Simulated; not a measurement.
# Candidates for a gate dielectric

Plane-wave DFT, LDA, scalar-relativistic PAW potentials, cutoff 420 eV, no spin-orbit coupling; no spin polarisation. Relaxed crystals; ε∞, Born charges and zone-centre modes by linear response, the static permittivity ε0 as ε∞ plus the sum over polar modes (harmonic, 0 K, means of the diagonal; stability checked at Γ only), gaps on the k mesh. A strong mode gives over 5 % of ε0 − ε∞.

| crystal | k mesh | gap (eV) | ε∞ | largest Born charge (e) | lowest strong polar mode (cm⁻¹) |
| --- | --- | --- | --- | --- | --- |
| B₂O₃ (Cmc2_1) | 6×6×6 | 8.59 | 3.03 | 2.57 | 705 |
| AlN (P6_3mc) | 12×12×6 | 4.42 | 4.47 | 2.58 | 620 |
| CaF₂ (Fm-3m) | 8×8×8 | 7.38 | 2.37 | 2.38 | 278 |
| YOF (R-3m) | 6×6×6 | 4.96 | 3.50 | 3.71 | 242 |
| Al₂O₃ (R-3c) | 6×6×6 | 6.43 | 3.23 | 2.95 | 395 |

Order these by static permittivity, and say what decides it.

YOF (R-3m) 12.1, Al₂O₃ (R-3c) 10.0, AlN (P6_3mc) 8.5, CaF₂ (Fm-3m) 7.3, B₂O₃ (Cmc2_1) 6.1. The lattice part ε0 − ε∞ is a sum over polar modes of terms that go as (mode charge)²/(Mω² V), with M the moving mass and V the cell volume. Mω² is the mode's spring constant, so weak springs, large Born charges and dense packing raise it. It is largest in YOF (R-3m) (8.6), which also has the lowest strong polar mode.

How thick may each film be at an equivalent oxide thickness of 1 nm, and which holds back direct tunnelling best?

A film of permittivity κ = ε0 and thickness t has the capacitance of SiO₂ (κ = 3.9) of thickness t × 3.9/κ, so t = κ/3.9 nm: B₂O₃ (Cmc2_1) 1.6 nm, AlN (P6_3mc) 2.2 nm, CaF₂ (Fm-3m) 1.9 nm, YOF (R-3m) 3.1 nm, Al₂O₃ (R-3c) 2.6 nm. The tunnelling current falls as exp(−2t√(2m*Φ)/ħ), so at fixed capacitance the exponent goes as κ√(m*Φ). Band offsets and tunnelling masses weren't computed; with a barrier in proportion to the gap and equal masses the measure is κ√E_g: YOF (R-3m) 27, Al₂O₃ (R-3c) 25, CaF₂ (Fm-3m) 20, B₂O₃ (Cmc2_1) 18, AlN (P6_3mc) 18. By it YOF (R-3m) and Al₂O₃ (R-3c) lead, within 10 % of each other and too close to part. A real choice also needs offsets of over 1 eV to both bands of the channel, stability against it, and few traps; Kohn–Sham gaps are too small and ε∞ somewhat too large, and films are often amorphous or of another phase.

Cost: about 35 core-minutes for the runs cited, on Intel Xeon Processor @ 2.50GHz (Skylake/Cascade Lake), Intel Xeon Platinum 8375C (Ice Lake), AMD EPYC 9R45 (Zen 5) and other processors (shared hosts).